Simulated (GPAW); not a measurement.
Fe:

```
CELL_PARAMETERS angstrom
-1.44300 1.44300 1.44300
1.44300 -1.44300 1.44300
1.44300 1.44300 -1.44300
ATOMIC_POSITIONS crystal
Fe 0.00000 0.00000 0.00000
```

Base run:

```yaml
Program: GPAW 26.7.0
Functional: PBEsol
Potentials_or_basis: PAW data sets generated in the run's folder for this functional
Cutoff: 600 eV
Basis: pw
k_mesh: 13 × 13 × 13
Occupations: fermi-dirac, width 0.05 eV
Spin: collinear spin, ferromagnetic start
Starting_moments: "[3.0] μB"
Hubbard_terms: Fe d U = 2 eV
```

Its results: pressure -2.7 GPa; net moment 2.69 μB per cell; site moments Fe +2.81 μB.

**Question.** The run is repeated on the same cell with these changes: hubbard terms from Fe d U = 2 eV to Fe d U = 8 eV. What comes out?

**Answer.** Pressure 33.0 GPa; net moment 3.39 μB per cell; site moments Fe +3.59 μB.

Caveats: the U is typed as a test and isn't derived for this compound; the pressure on the cell as given is tens of GPa (some runs).

Cost: of two timed runs behind this (PBEsol+U band structure), the shorter needed 29 s of wall time and the longer 31 s, on one thread of Arm Neoverse V1. The hosts were shared with other jobs.
